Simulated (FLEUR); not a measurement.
# HfS2 (P-3m1) in FLEUR: notebook

Runs on HfS2. Level: PBE. Tasks: band structure, equation of state.

All numbers are computed with FLEUR MaX-R8.1 (patched build s14); they aren't measurements. Logs are shortened: lines on timing, memory, paths and dates and some standing lists are left out, and cuts for length are marked.

**Measured values to compare with.**

“Stress-Tuned Optical Transitions in Layered 1T-MX2 (M= Hf, Zr, Sn; X= S, Se) Crystals”, 2022, arxiv:2210.12074 quotes, for a bulk crystal of HfS2: band gap 1.96 eV (indirect).

The results are compared with them further down.

## Step 1: Starting point

Symmetry: P-3m1, No. 164, trigonal system. Conventional cell: a = 3.640 Å, b = 3.640 Å, c = 6.056 Å, α = 90.00°, β = 90.00°, γ = 120.00°. Hf (site symmetry -3m) has 6 S at 2.54 Å as nearest neighbours. Around S (site symmetry 3m) lie 3 Hf at 2.54 Å.

The cell is a database's computed one.

## Step 2: Band structure, PBE

The input, inp.xml:

```xml
<?xml version="1.0" encoding="UTF-8" standalone="no"?>
<fleurInput fleurInputVersion="0.39">
   <comment>
      HfS2                                                                                                
   </comment>
   <calculationSetup>
      <cutoffs Kmax="5.0" Gmax="25.0" GmaxXC="25.0" numbands="0"/>
      <scfLoop itmax="60" minDistance="0.00001" maxIterBroyd="15" imix="Anderson" alpha="0.05" precondParam="0.0" spinf="2.0"/>
      <coreElectrons ctail="T" frcor="F" kcrel="0" coretail_lmax="0"/>
      <xcFunctional name="pbe" relativisticCorrections="F"/>
      <magnetism jspins="1"/>
      <soc l_soc="F" theta="0.0" phi="0.0" spav="F"/>
      <expertModes spex="0" secvar="F"/>
      <geometryOptimization l_f="F" forcealpha="1.0" forcemix="BFGS" epsdisp="0.00001" epsforce="0.00001"/>
      <ldaU l_linMix="F" mixParam="0.05" spinf="1.0"/>
   </calculationSetup>
   <cell>
      <bzIntegration valenceElectrons="38.0" mode="hist" fermiSmearingEnergy="0.00183747">
         <kPointListSelection listName="default-1"/>
         <!-- k-points included here -->
         <xi:include xmlns:xi="http://www.w3.org/2001/XInclude" href="kpts.xml"> </xi:include>
      </bzIntegration>
      <!-- symmetry operations included here -->
      <xi:include xmlns:xi="http://www.w3.org/2001/XInclude" href="sym.xml"> </xi:include>
      <bulkLattice scale="1.0">
         <bravaisMatrix>
[... 29 lines left out ...]
            <stateOccupation state="(3p3/2)" spinUp="1.333333" spinDown="1.333333"/>
         </electronConfig>
         <energyParameters s="3" p="3" d="3" f="4"/>
         <lo type="SCLO" l="0" n="3" eDeriv="2"/>
         <lo type="SCLO" l="1" n="3" eDeriv="2"/>
         <lo type="SCLO" l="2" n="3" eDeriv="2"/>
         <lo type="SCLO" l="3" n="4" eDeriv="2"/>
      </species>
   </atomSpecies>
   <atomGroups>
      <atomGroup species="Hafnium (Hf)">
         <relPos label="                   1">.0000000000 .0000000000 .0000000000</relPos>
         <force calculate="T" relaxXYZ="TTT"/>
      </atomGroup>
      <atomGroup species="Sulfur (S)">
         <relPos label="                   2">1.000/3.000 -1.000/3.000 .2360479500</relPos>
         <relPos label="                   3">-1.000/3.000 1.000/3.000 -.2360479500</relPos>
         <force calculate="T" relaxXYZ="TTT"/>
      </atomGroup>
   </atomGroups>
   <output dos="F" band="F" slice="F">
      <checks vchk="F" cdinf="F"/>
      <bandDOS minEnergy="-.5*Htr" maxEnergy="0.5*Htr" sigma="0.015" storeEVData="T"/>
      <vacuumDOS vacdos="F" integ="F" star="F" nstars="0" locx1="0.0" locy1="0.0" locx2="0.0" locy2="0.0" nstm="0" tworkf="0.0"/>
      <unfoldingBand unfoldBand="F" supercellX="1" supercellY="1" supercellZ="1"/>
      <plotting iplot="0" polar="F">
         <plot TwoD="T" vec1="  1.0  0.0  0.0" vec2="  0.0  1.0  0.0" vec3="  0.0  0.0  1.0" zero="  0.0  0.0  0.0" file="plot"/>
      </plotting>
      <chargeDensitySlicing numkpt="0" minEigenval="0.0" maxEigenval="0.0" nnne="0" pallst="F"/>
      <specialOutput eonly="F"/>
      <magneticCircularDichroism mcd="F" energyLo="-10.0" energyUp="0.0"/>
   </output>
  <!-- We include the file relax.xml here to enable relaxations (see documentation) -->
  <xi:include xmlns:xi="http://www.w3.org/2001/XInclude" href="relax.xml"> <xi:fallback/> </xi:include>
</fleurInput>
```

The input, crystal.txt:

```
HfS2
&input cartesian=F /
3.6396641800  0.0000000000  0.0000000000
-1.8198320900  3.1520416411  0.0000000000
0.0000000000  0.0000000000  6.0555624700
1.8897261246
1.0 1.0 1.0

3
72 0.0000000000  0.0000000000  0.0000000000
16 0.3333333333  0.6666666667  0.2360479500
16 0.6666666667  0.3333333333  0.7639520500

&kpt div1=8 div2=8 div3=5 gamma=T /
```

The input, inp.xml (bands):

```
<?xml version="1.0" encoding="UTF-8" standalone="no"?>
<fleurInput fleurInputVersion="0.39">
   <comment>
      HfS2                                                                                                
   </comment>
   <calculationSetup>
      <cutoffs Kmax="5.0" Gmax="25.0" GmaxXC="25.0" numbands="0"/>
      <scfLoop itmax="60" minDistance="0.00001" maxIterBroyd="15" imix="Anderson" alpha="0.05" precondParam="0.0" spinf="2.0"/>
      <coreElectrons ctail="T" frcor="F" kcrel="0" coretail_lmax="0"/>
      <xcFunctional name="pbe" relativisticCorrections="F"/>
      <magnetism jspins="1"/>
      <soc l_soc="F" theta="0.0" phi="0.0" spav="F"/>
      <expertModes spex="0" secvar="F"/>
      <geometryOptimization l_f="F" forcealpha="1.0" forcemix="BFGS" epsdisp="0.00001" epsforce="0.00001"/>
      <ldaU l_linMix="F" mixParam="0.05" spinf="1.0"/>
   </calculationSetup>
   <cell>
      <bzIntegration valenceElectrons="38.0" mode="hist" fermiSmearingEnergy="0.00183747">
         <kPointListSelection listName="path-1"/>
         <!-- k-points included here -->
         <xi:include xmlns:xi="http://www.w3.org/2001/XInclude" href="kpts.xml"> </xi:include>
      </bzIntegration>
      <!-- symmetry operations included here -->
      <xi:include xmlns:xi="http://www.w3.org/2001/XInclude" href="sym.xml"> </xi:include>
      <bulkLattice scale="1.0">
         <bravaisMatrix>
[... 30 lines left out ...]
         </electronConfig>
         <energyParameters s="3" p="3" d="3" f="4"/>
         <lo type="SCLO" l="0" n="3" eDeriv="2"/>
         <lo type="SCLO" l="1" n="3" eDeriv="2"/>
         <lo type="SCLO" l="2" n="3" eDeriv="2"/>
         <lo type="SCLO" l="3" n="4" eDeriv="2"/>
      </species>
   </atomSpecies>
   <atomGroups>
      <atomGroup species="Hafnium (Hf)">
         <relPos label="                   1">.0000000000 .0000000000 .0000000000</relPos>
         <force calculate="T" relaxXYZ="TTT"/>
      </atomGroup>
      <atomGroup species="Sulfur (S)">
         <relPos label="                   2">1.000/3.000 -1.000/3.000 .2360479500</relPos>
         <relPos label="                   3">-1.000/3.000 1.000/3.000 -.2360479500</relPos>
         <force calculate="T" relaxXYZ="TTT"/>
      </atomGroup>
   </atomGroups>
   <output dos="F" band="T" slice="F">
      <checks vchk="F" cdinf="F"/>
      <bandDOS minEnergy="-.5*Htr" maxEnergy="0.5*Htr" sigma="0.015" storeEVData="T"/>
      <vacuumDOS vacdos="F" integ="F" star="F" nstars="0" locx1="0.0" locy1="0.0" locx2="0.0" locy2="0.0" nstm="0" tworkf="0.0"/>
      <unfoldingBand unfoldBand="F" supercellX="1" supercellY="1" supercellZ="1"/>
      <plotting iplot="0" polar="F">
         <plot TwoD="T" vec1="  1.0  0.0  0.0" vec2="  0.0  1.0  0.0" vec3="  0.0  0.0  1.0" zero="  0.0  0.0  0.0" file="plot"/>
      </plotting>
      <chargeDensitySlicing numkpt="0" minEigenval="0.0" maxEigenval="0.0" nnne="0" pallst="F"/>
      <specialOutput eonly="F"/>
      <magneticCircularDichroism mcd="F" energyLo="-10.0" energyUp="0.0"/>
   </output>
  <!-- We include the file relax.xml here to enable relaxations (see documentation) -->
  <xi:include xmlns:xi="http://www.w3.org/2001/XInclude" href="relax.xml"> <xi:fallback/> </xi:include>
</fleurInput>
```

Potentials or basis: all-electron, FLAPW.

On the command line:

```console
$ inpgen -f crystal.txt -profile precise
$ # inp.xml edited to the form shown
$ fleur
$ fleur   # second run, on inp.xml (bands)
```

Output:

```text
Welcome to FLEUR        (www.flapw.de)
      MaX-Release 8.1          (www.max-centre.eu)

 ========== k-point set info ==========
 Selected k-point list: default-1
 k-point list type: mesh
 8 x 8 x 5
 Number of k points: 40

 ------------Calculation Setup---------------------------
 Number of OMP-threads    :            1
 Number of basis functions:         1104
 Approximate size of matrices (H+S) per k-point:         0.018 GB
 --------------------------------------------------------
 Iteration:     1   Distance:      10.59795903 me/bohr^3
 Iteration:     2   Distance:       9.48135680 me/bohr^3
 Iteration:     3   Distance:       4.96765373 me/bohr^3
 Iteration:     4   Distance:       3.12194705 me/bohr^3
 Iteration:     5   Distance:       2.10291650 me/bohr^3
 Iteration:     6   Distance:       0.54095853 me/bohr^3
 Iteration:     7   Distance:       0.48761227 me/bohr^3
 Iteration:     8   Distance:       0.24725114 me/bohr^3
 Iteration:     9   Distance:       0.04006845 me/bohr^3
 Iteration:    10   Distance:       0.02220785 me/bohr^3
 Iteration:    11   Distance:       0.00525131 me/bohr^3
 Iteration:    12   Distance:       0.00499825 me/bohr^3
 Iteration:    13   Distance:       0.00043589 me/bohr^3
 Iteration:    14   Distance:       0.00025979 me/bohr^3
 Iteration:    15   Distance:       0.00003761 me/bohr^3
 Iteration:    16   Distance:       0.00003542 me/bohr^3
 Iteration:    17   Distance:       0.00002099 me/bohr^3
 Iteration:    18   Distance:       0.00000816 me/bohr^3

 ********************************************************************
 Run finished successfully
 Stop message:
   all done
 ********************************************************************
```

output (bands):

```text
Welcome to FLEUR        (www.flapw.de)
      MaX-Release 8.1          (www.max-centre.eu)

 ========== k-point set info ==========
 Selected k-point list: path-1
 k-point list type: path
 Number of k points: 60

 ------------Calculation Setup---------------------------
 Number of OMP-threads    :            1
 Number of basis functions:         1104
 Approximate size of matrices (H+S) per k-point:         0.018 GB
 --------------------------------------------------------
 Fermi energy correction for insulators:
 No automatic correction of the Fermi energy has been performed.

 Note: Band structure data (together with different weights) is also stored in the banddos.hdf file.
       A convenient way of extracting and plotting the data from that file is by making use of the

 ********************************************************************
 Run finished successfully
 Stop message:
   Charge density postprocessing done.
 ********************************************************************
```

out.xml (last iteration):

```text
<iteration numberForCurrentRun="   18" overallNumber="   18">
         <energyParameters units="Htr">
            <atomicEP atomType="1" spin="1" branch="6s" branchLowest="-2.03" branchHighest="1.83" value="0.0841841801"/>
            <atomicEP atomType="1" spin="1" branch="6p" branchLowest="-0.82" branchHighest="2.70" value="0.2173481419"/>
            <atomicEP atomType="1" spin="1" branch="5d" branchLowest="-7.17" branchHighest="0.75" value="0.2322256831"/>
            <atomicEP atomType="1" spin="1" branch="4f" branchLowest="-9.99" branchHighest="-0.21" value="-0.1874674480"/>
            <loAtomicEP atomType="1" spin="1" branch="5s" branchLowest="-18.40" branchHighest="-2.03" value="-2.0538045194"/>
            <loAtomicEP atomType="1" spin="1" branch="5p" branchLowest="-13.49" branchHighest="-0.82" value="-0.9063490672"/>
            <loAtomicEP atomType="1" spin="1" branch="5d" branchLowest="-7.17" branchHighest="0.75" value="0.2283776477"/>
            <loAtomicEP atomType="1" spin="1" branch="4f" branchLowest="-9.99" branchHighest="-0.21" value="-0.2149399630"/>
            <atomicEP atomType="2" spin="1" branch="3s" branchLowest="-7.29" branchHighest="1.05" value="-0.3166738140"/>
            <atomicEP atomType="2" spin="1" branch="3p" branchLowest="-5.25" branchHighest="1.64" value="-0.0589058559"/>
            <atomicEP atomType="2" spin="1" branch="3d" branchLowest="-9.99" branchHighest="2.22" value="0.1633089229"/>
            <atomicEP atomType="2" spin="1" branch="4f" branchLowest="-9.99" branchHighest="5.25" value="0.3297990368"/>
            <loAtomicEP atomType="2" spin="1" branch="3s" branchLowest="-7.29" branchHighest="1.05" value="-0.3166738140"/>
            <loAtomicEP atomType="2" spin="1" branch="3p" branchLowest="-5.25" branchHighest="1.64" value="-0.0592599943"/>
            <loAtomicEP atomType="2" spin="1" branch="3d" branchLowest="-9.99" branchHighest="2.22" value="0.1633057794"/>
            <loAtomicEP atomType="2" spin="1" branch="4f" branchLowest="-9.99" branchHighest="5.25" value="0.3297978213"/>
         </energyParameters>
         <eigenvalues>
            <eigenvaluesAt spin="1" ikpt="1" k_x="0.00000000" k_y="0.00000000" k_z="0.00000000">
                      -2.0539749983       -0.9022057847       -0.8979373940       -0.8979373940       -0.2549079479
                      -0.2214516112       -0.2155381654       -0.2147711450       -0.2147711450       -0.2145252684
                      -0.2145252684       -0.2139690362       -0.1872749536        0.0559040793        0.1214862068
                       0.1214862068        0.2209657754        0.2218237758        0.2218237758        0.2973006994
                       0.2973006994        0.3224004601        0.4256567955        0.4280004703        0.4280004703
                       0.4394090111        0.5749437846        0.5749437846        0.6513641256        0.6997612216
[... 35 lines left out ...]
            <totalCharge value="38.0000000000"/>
         </valenceDensity>
         <coreStates atomType="     1" atomicNumber=" 72" spin="1" kinEnergy="  16349.5909982802" eigValSum="  -9228.7939652616" lostElectrons=" 0.000002">
            <state n="1" l="0" j="0.5" energy="-2395.7173323786" weight="1.0000000000"/>
            <state n="2" l="0" j="0.5" energy="-409.1166881966" weight="1.0000000000"/>
            <state n="2" l="1" j="0.5" energy="-390.6810794718" weight="1.0000000000"/>
            <state n="2" l="1" j="1.5" energy="-346.8769707454" weight="2.0000000000"/>
            <state n="3" l="0" j="0.5" energy="-92.9062733258" weight="1.0000000000"/>
            <state n="3" l="1" j="0.5" energy="-84.7419950159" weight="1.0000000000"/>
            <state n="3" l="1" j="1.5" energy="-75.3540589026" weight="2.0000000000"/>
            <state n="4" l="0" j="0.5" energy="-18.3966810793" weight="1.0000000000"/>
            <state n="3" l="2" j="1.5" energy="-61.5529605561" weight="2.0000000000"/>
            <state n="3" l="2" j="2.5" energy="-59.5057262147" weight="3.0000000000"/>
            <state n="4" l="1" j="0.5" energy="-15.0528481929" weight="1.0000000000"/>
            <state n="4" l="1" j="1.5" energy="-12.9046885296" weight="2.0000000000"/>
            <state n="4" l="2" j="1.5" energy="-7.4139180528" weight="2.0000000000"/>
            <state n="4" l="2" j="2.5" energy="-7.0205709177" weight="3.0000000000"/>
         </coreStates>
         <coreStates atomType="     2" atomicNumber=" 16" spin="1" kinEnergy="    387.5582528558" eigValSum="   -221.9310006344" lostElectrons=" 0.000718">
            <state n="1" l="0" j="0.5" energy="-87.9075936497" weight="1.0000000000"/>
            <state n="2" l="0" j="0.5" energy="-7.2866501955" weight="1.0000000000"/>
            <state n="2" l="1" j="0.5" energy="-5.2879852458" weight="1.0000000000"/>
            <state n="2" l="1" j="1.5" energy="-5.2416356131" weight="2.0000000000"/>
         </coreStates>
         <allElectronCharges>
            <spinDependentCharge spin="1" total="104.0000000" interstitial="7.3034899" mtSpheres="96.6965101"/>
            <totalCharge value="103.9999999907"/>
         </allElectronCharges>
         <totalEnergy                                    value="   -15896.4038146457" units="Htr">
            <sumOfEigenvalues                            value="    -9684.4015805713">
               <coreElectrons value="-9672.6559665303"/>
               <valenceElectrons value="-11.7456140410"/>
            </sumOfEigenvalues>
            <densityCoulombPotentialIntegral value="-26905.3203818735"/>
            <densityEffectivePotentialIntegral value="-27377.1000349798"/>
            <chargeDenXCDenIntegral value="-361.2565488162"/>
            <FockExchangeEnergyValence value="0.0000000000"/>
            <FockExchangeEnergyCore value="0.0000000000"/>
            <atomTypeDependentContributions atomType="1">
               <electronNucleiInteractionDifferentMTs value="18780.3725309437"/>
               <MadelungTerm value="-35.1845798238"/>
            </atomTypeDependentContributions>
            <atomTypeDependentContributions atomType="2">
               <electronNucleiInteractionDifferentMTs value="936.3910092899"/>
               <MadelungTerm value="-23.2374092439"/>
            </atomTypeDependentContributions>
            <tkbTimesEntropy value="0.0000000000"/>
            <freeEnergy value="-15896.4038146457"/>
            <extrapolationTo0K value="-15896.4038146457"/>
         </totalEnergy>
         <densityConvergence units="me/bohr^3">
            <chargeDensity spin="1" distance="0.0000081645"/>
         </densityConvergence>
      </iteration>
```

Run time: 3.8 min. Hardware: 1 thread of Intel Xeon 6975P-C (Granite Rapids), shared host; peak memory 0.18 GiB.

Results:

```
Free energy                                           : -432563.1841 eV
Band gap on the k mesh                                : 1.20 eV, indirect (least direct gap 1.92 eV)
Band gap along the path                               : 1.18 eV, indirect (least direct gap 1.98 eV)
Valence electrons inside the program's atomic spheres : Hf 23.85; S 3.42 (radii Hf 2.59, S 1.85 bohr)
```

Levels at the corners of the path, in eV from the valence-band top:
```
point  band 17  band 18  band 19  band 20  band 21  band 22
    Γ    -0.06    -0.04    -0.04     2.02     2.02     2.70
    M    -2.39    -1.75    -1.24     1.32     4.06     4.07
    K    -2.03    -2.03    -1.63     2.62     3.74     3.74
    Γ    -0.06    -0.04    -0.04     2.02     2.02     2.70
    A    -1.59    -0.12    -0.12     1.99     1.99     2.95
    L    -2.28    -1.06    -0.91     1.18     4.05     4.11
    H    -2.03    -1.76    -1.76     2.78     3.45     3.45
    A    -1.59    -0.12    -0.12     1.99     1.99     2.95
    L    -2.28    -1.06    -0.91     1.18     4.05     4.11
    M    -2.39    -1.75    -1.24     1.32     4.06     4.07
    K    -2.03    -2.03    -1.63     2.62     3.74     3.74
    H    -2.03    -1.76    -1.76     2.78     3.45     3.45
```

Core levels (eV from the Fermi level):
| atom | levels |
| --- | --- |
| 1 Hf | 1s1/2 -65196.9, 2s1/2 -11138.7, 2p1/2 -10637.0, 2p3/2 -9445.1, 3s1/2 -2534.2, 3p1/2 -2312.0, 3p3/2 -2056.6, 4s1/2 -506.7, 3d3/2 -1681.0, 3d5/2 -1625.3, 4p1/2 -415.7, 4p3/2 -357.2, 4d3/2 -207.8, 4d5/2 -197.1 |
| 2 S | 1s1/2 -2398.2, 2s1/2 -204.3, 2p1/2 -150.0, 2p3/2 -148.7 |
| 3 S | 1s1/2 -2398.2, 2s1/2 -204.3, 2p1/2 -150.0, 2p3/2 -148.7 |

Caveat: spin-orbit coupling is left out, which moves the levels of the heavy elements.

(Part 1 of 2 ends here.)
